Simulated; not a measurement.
## SnO2: the effect of functional

SnO2:

```xyz
3
Lattice="1.6171 0.9336 4.8006 -1.6171 0.9336 4.8006 0.0000 -1.8673 4.8006" Properties=species:S:1:pos:R:3 pbc="T T T"
Sn    0.0000    0.0000    7.2009
O     0.0000    0.0000   10.9861
O     0.0000    0.0000    3.4157
```

Measurements of this composition are mostly on another form, of space group No. 136.

Alike in all runs:

| Quantity | Value |
| --- | --- |
| Program | unnamed code |
| Task | band structure |
| Potentials or basis | all-electron LAPW, scalar-relativistic |
| Cutoff | 353 eV (chosen from the basis error) |
| Basis error allowed | 0.002 eV/atom |
| k mesh | 10 × 10 × 10 |
| Occupations | fermi-dirac, width 0.05 eV |
| Spin | no spin polarisation |

```csv
functional,gap on the mesh (eV),pressure (GPa),largest force (eV/Å)
PBE,1.94,-0.6,0.14
LDA,1.78,-9.1,0.67
PBEsol,1.87,-5.1,0.40
r2SCAN,?,?,?
```

What does the run with functional r2SCAN give?

gap on the mesh 2.44 eV; pressure -7.2 GPa; largest force 0.63 eV/Å.

Caveats: spin-orbit coupling is left out, which moves the levels of the heavy elements.

A k mesh can miss the band edges.

Wall-clock times with 3 atoms in the input: PBE band structure, 28 s; PBEsol band structure, 30 s; LDA band structure, 33 s; r2SCAN band structure, 38 s. They ran on 2 threads of Intel Xeon at 2.7 GHz. The times give a sense of scale, and aren't a controlled comparison. The hosts were shared with other jobs. The program was a development build.
